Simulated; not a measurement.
**5 guesses for Hf₂S and where they end**

Level of theory: DFT PBE, scalar-relativistic, plane waves, PAW. All cells share a 420 eV cutoff and Γ-centred k meshes spaced at most about 0.3 Å⁻¹ (about 0.25 or finer for metals, 2π included). No spin polarisation in the final relaxations.

Each guess was relaxed in cell and atoms at zero pressure, within the symmetry of its start. Temperature and zero-point effects are left out. Coordination counts S atoms around Hf (those within 1.25 times the shortest such distance or 1.15 times the sum of covalent radii).

```tsv
guess	made from	start group	V start (Å³/atom)	end group	V end (Å³/atom)	coordination at the end	gap on mesh (eV)	E over the lowest end (meV/atom)
1	random cell	P4/mmm	23.1	P4/mmm	23.7	Hf 1	0	1463
2	a Materials Project cell	P6_3/mmc	19.3	P6_3/mmc	19.6	Hf 3	0	0
3	random cell	P2/m	25.0	?	?	?	?	?
4	random cell	P6/mmm	25.6	P6/mmm	23.1	Hf 1	0	1142
5	random cell	Cmmm	24.7	Cmmm	22.1	Hf 2	0	770
```

Guess 3 as it starts:

```
CELL_PARAMETERS angstrom
4.09777 0.00000 0.00000
0.00000 3.19292 0.00000
-0.28807 0.00000 5.73448
ATOMIC_POSITIONS crystal
Hf 0.00000 0.00000 0.00000
Hf 0.50000 0.00000 0.50000
S 0.00000 0.00000 0.50000
```

Problem. Fill in the missing row: what does this guess relax into, and where does it rank?

Solution. It ends in space group Cmmm (No. 65), with a = 6.135 Å, b = 7.686 Å, c = 3.146 Å, 24.7 Å³/atom and no gap. It lies 1.04 eV/atom over the lowest end, above guess 5 and below guess 4. Counting S atoms around Hf, this end has Hf 2 and the lowest (guess 2) has Hf 3.

```
Hf S
1.0
     3.06740   -3.84287    0.00000
     3.06740    3.84287    0.00000
     0.00000    0.00000    3.14587
Hf S
2 1
Cartesian
  1.5337 1.9214 0.0000
  1.5337 -1.9214 0.0000
  3.0674 0.0000 0.0000
```

The zero of energy is the elements' standard structures at the same level; no fitted shifts are applied.

Problem. Is the lowest end bound against the elements?

Solution. Yes: its formation energy is −1.03 eV/atom. It lies below the elements, which doesn't yet make it stable against other compounds or structures.

Spin–orbit coupling, which can matter for Hf, is left out. A magnetic state wasn't ruled out in cells without spin, among them P4/mmm. The reference form of S is held partly by dispersion forces, which this level lacks. Cells relaxed within their symmetry can be saddle points. Some types were kept out of the candidates beforehand, so the set may lack a known form.

The energy falls as the number of S neighbours around Hf rises: both one-coordinate ends lie highest, the two-coordinate ends lie between, and the three-coordinate P6_3/mmc cell is lowest. Volume is a poorer guide, since guess 3 ends as the loosest cell at 24.7 Å³/atom yet lies below both one-coordinate ends.

At this composition, three S around each Hf means six Hf around each S, which favours strong polar Hf–S bonding. Sulfur can't take up all the valence electrons of so much hafnium, so Hf 5d states remain for metal–metal bonding, in keeping with the absent gap. The compact lowest cell probably serves both kinds of bonding, though the energies don't separate their shares. Its symmetry and coordination also fit the known layered form of Hf₂S, in which sulfur sits in trigonal prisms of hafnium.

Set against the formation energy of −1.03 eV/atom, guess 5 is also bound relative to the elements, guess 3 is roughly level with them, and guesses 1 and 4 are unbound.

Time and hardware: 5 of the runs behind this (PBE cell relaxation; inputs of 3 to 6 atoms) took 1.8 to 7.1 min of wall time each (median 3.2 min), on one thread of Intel Xeon Platinum 8259CL (Skylake/Cascade Lake). Launch command: `dft run input.yaml --threads 1 --pin off --max-ram 2560MiB --backend cpu --events-out ev --progress --plain --runs-dir out`. The hosts were shared, so the times are rough. The program was a development build.
